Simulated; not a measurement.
# SiRu under changes of volume

One of the cells (12.399 Å³/atom); the others are scaled copies at fixed shape and fractional positions:

```xyz
2
Lattice="2.9161 0.0000 0.0000 0.0000 2.9161 0.0000 0.0000 0.0000 2.9161" Properties=species:S:1:pos:R:3 pbc="T T T"
Ru    0.0000    0.0000    0.0000
Si    1.4581    1.4581    1.4581
```

The cell comes from a database or a generator and needn't be the stable form of this composition.

| Quantity | Value |
| --- | --- |
| Program | unnamed code |
| Functional | PBE0 |
| Potentials or basis | built-in PAW |
| Cutoff | 420 eV (not typed: the program's choice for these potentials) |
| k mesh | 4 × 4 × 4 |
| Occupations | fermi-dirac, width 0.05 eV |
| Spin | no spin polarisation |

| volume (Å³/atom) | energy over the lowest point (meV/atom) | pressure (GPa) |
| --- | --- | --- |
| 11.655 | ? | ? |
| 11.903 | 7.68 | 8.3 |
| 12.151 | 0.00 | 1.7 |
| 12.399 | 12.94 | -0.8 |
| 12.647 | 18.20 | -6.1 |
| 12.895 | 31.43 | -10.9 |
| 13.143 | 51.80 | -15.3 |

Task: What does the run at 11.655 Å³/atom give?

Result: Energy over the lowest point 26.28 meV/atom; pressure 15.8 GPa.

The energies don't lie on one smooth curve, so no fit is given. The run at 12.151 Å³/atom lies farthest off, from a change of basis, grid or state.

Energies are extrapolated to zero smearing.

Caveats: all runs use coarse meshes; the PAW data sets come from PBE, with cores solved anew for the run's functional, which leaves a small shift of forces and pressure; the thresholds are loose for stress.

Timing: 7 timed runs behind this (PBE0 single point; inputs of 2 atoms) took 4.2 to 5.4 s of wall time each (median 4.3 s), on 2 threads of Intel Xeon Platinum 8488C (Sapphire Rapids). Launch command: `dft run input.yaml --threads 2 --pin off --max-ram 5632MiB --backend cpu --events-out ev --progress --plain --runs-dir out`. The hosts were shared with other jobs. The program was a development build.
